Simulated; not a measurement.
FeO:

```
CELL_PARAMETERS angstrom
-1.60210 1.60210 2.08339
1.60210 -1.60210 2.08339
1.60210 1.60210 -2.08339
ATOMIC_POSITIONS crystal
Fe 0.00000 0.00000 0.00000
O 0.50000 0.50000 0.00000
```

The cell comes from a database or a generator and needn't be the stable form of this composition.

Base run:

| Quantity | Value |
| --- | --- |
| Program | unnamed code |
| Functional | PBEsol |
| Potentials or basis | built-in PAW |
| Cutoff | 420 eV (not typed: the program's choice for these potentials) |
| k mesh | 12 × 12 × 12 |
| Occupations | fermi-dirac, width 0.05 eV |
| Spin | no spin polarisation |

Its results: band gap on the k mesh none (metal or under the smearing width); pressure -37.1 GPa.

Q: The run is repeated on the same cell with these changes: spin from no spin polarisation to collinear spin, random start. What comes out?

A: Band gap on the k mesh none (metal or under the smearing width); pressure -16.1 GPa; net moment -4.00 μB per cell; site moments Fe -3.39; O -0.31 μB.

Caveats: semilocal functionals often make such compounds metallic where correlation or magnetic order opens a gap, which also shifts bond lengths; the PAW data sets come from PBE, with cores solved anew for the run's functional, which leaves a small shift of forces and pressure; the pressure on the cell as given is tens of GPa (some runs); a cell with one magnetic atom can't hold antiferromagnetic order, which such compounds often take (some runs).

Of two timed runs behind this (PBEsol single point; inputs of 2 atoms), the shorter needed 2.2 s of wall time and the longer 6.6 s, on 2 threads of Arm Neoverse V1. Launch command: `dft run input.yaml --threads 2 --pin off --max-ram 5632MiB --backend cpu --events-out ev --progress --plain --runs-dir out`. The hosts were shared with other jobs. The program was a development build.
